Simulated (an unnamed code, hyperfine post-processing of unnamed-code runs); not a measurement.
In doubt: warnings of the run leave room for a lower electronic state (unnamed code), so energies may not be the lowest and differences between runs may mislead.

# Reading the 7Li spectrum of LiCoPO4

Calculated values: DFT, PBEsol+U, plane-wave PAW, default files (PAW set soft_2), collinear spin, scalar-relativistic (unnamed code), contact and point-dipole shifts scaled to 320 K with Θ = -70 K (measured); spin-only moments, above the ordering temperature.

```xyz
28
Lattice="10.2155 0.0000 0.0000 0.0000 5.9163 0.0000 0.0000 0.0000 4.7025" Properties=species:S:1:pos:R:3 pbc="T T T"
Co    7.9416    4.4372    2.2690
Co    7.3817    1.4791    4.6202
Co    2.8338    4.4372    0.0823
Co    2.2739    1.4791    2.4335
P     6.0729    4.4372    4.3456
P     9.2504    1.4791    1.9944
P     0.9651    4.4372    2.7081
P     4.1426    1.4791    0.3569
O     3.3764    2.6989    0.9904
O     1.7314    3.2174    3.3417
O     8.4841    0.2592    1.3608
O     6.8391    5.6571    3.7121
O     6.8391    3.2174    3.7121
O     8.4841    2.6989    1.3608
O     1.7314    5.6571    3.3417
O     3.3764    0.2592    0.9904
O     9.7643    4.4372    3.3251
O     5.5589    1.4791    0.9738
O     4.6566    4.4372    3.7287
O     0.4512    1.4791    1.3774
O     6.0757    4.4372    1.1722
O     9.2476    1.4791    3.5235
O     0.9679    4.4372    1.1790
O     4.1398    1.4791    3.5303
Li    0.0000    2.9581    0.0000
Li    5.1078    2.9581    2.3512
Li    5.1078    0.0000    2.3512
Li    0.0000    0.0000    0.0000
```

7Li MAS at 4.7 T (77.8 MHz), 20 kHz, 320 K; contact and dipolar shift alone, no orbital or quadrupolar part; lines under 1.5 % of the strongest are left out. Lines of the NMR spectrum (strongest = 100):

| position (ppm) | intensity |
| --- | --- |
| -762.9 | 1.7 |
| -505.8 | 12 |
| -248.6 | 85 |
| 8.5 | 100 |
| 265.6 | 37 |
| 522.8 | 28 |
| 779.9 | 5.3 |

Q: Find the isotropic shifts among the lines and assign them to the Li sites.

Sidebands are spaced by 257 ppm (the spinning rate over the resonance of 77.8 MHz). An isotropic line need not be the tallest: it is the area-weighted centre of its own family of sidebands, and the one that stays put when the rate is changed. Isotropic shifts: 8 ppm for atom 25 and the 3 atoms equivalent to it (6 Co through links of 93 to 96° (4) and 112 to 121° (4)), reduced anisotropy 671 ppm.

Run time: 52 s on 8 threads of Intel Xeon at 2.80GHz (Skylake/Cascade Lake), shared host (unnamed code, SCF and fields at the nuclei, PBEsol+U, spin-polarised, LiCoPO4, 28 atoms, k-mesh 3×4×5, cutoff 420 eV).

[Logs are printed without paths, hosts, clocks, repeated set-up lines and the standing remarks that a program may print on its own settings, such as how far it seeks lower states.]

[Hosts, paths, dates, database ids (printed as entryN), source tags and the programs' standing remarks are cut or masked in the printed files.]
